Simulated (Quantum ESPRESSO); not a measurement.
## How the electronic dielectric constant moves from PBE to PBEsol, LDA

Computed electronic dielectric constant at each level. The value is the mean of the clamped-ion tensor's diagonal. Brackets give the space group and the cell's volume in Å³ per atom. Not every cell is the stable form of its formula. Spin polarisation and spin-orbit coupling are off unless named.

- PBE: Quantum ESPRESSO (GBRV 1.5 PBE); cutoff 612 eV; k meshes of 216 to 1000 points
- PBEsol: Quantum ESPRESSO (GBRV 1.5 PBEsol); cutoff 612 eV; k meshes of 216 to 1000 points
- LDA: Quantum ESPRESSO (GBRV 1.5 LDA); cutoff 612 eV; k meshes of 216 to 1000 points

| crystal | PBE | PBEsol | LDA |
| --- | --- | --- | --- |
| BN (F-43m; 5.96) | 4.608 | 4.639 | 4.596 |
| SiC (F-43m; 10.35) | 6.942 | 7.045 | 6.969 |
| LiF (Fm-3m; 8.17) | 2.050 | 2.075 | 2.086 |
| KCl (Fm-3m; 31.15) | 2.322 | 2.358 | 2.397 |
| AlN (F-43m; 10.42) | 4.585 | 4.638 | 4.584 |
| LiH (Fm-3m; 8.45) | 4.252 | 4.480 | 4.602 |

**Question.** How do the values move from PBE?

**Answer.** PBEsol lies above PBE in 6 of 6 crystals, with a median shift of +1.4 % (+0.7 % for BN to +5.4 % for LiH). LDA scatters about PBE (4 above, 2 below), with a median shift of +1.1 % (-0.3 % for BN to +8.2 % for LiH). The figures use the values as printed. Crystals with small gaps need finer meshes and spin-orbit coupling for this value. Values hold for the database cell as given, which isn't always the measured one. LDA stands for any of its common fits to the electron gas. Columns can differ in potentials within a row, which adds scatter of its own.

Timing: 18 timed runs behind this (inputs of 2 atoms) took 13 s to 3 min of wall time each (median 42 s), on one thread of various AMD EPYC, Arm Neoverse and Intel Xeon processors. The hosts were shared, so the times are rough. The version of Quantum ESPRESSO was 7.5.
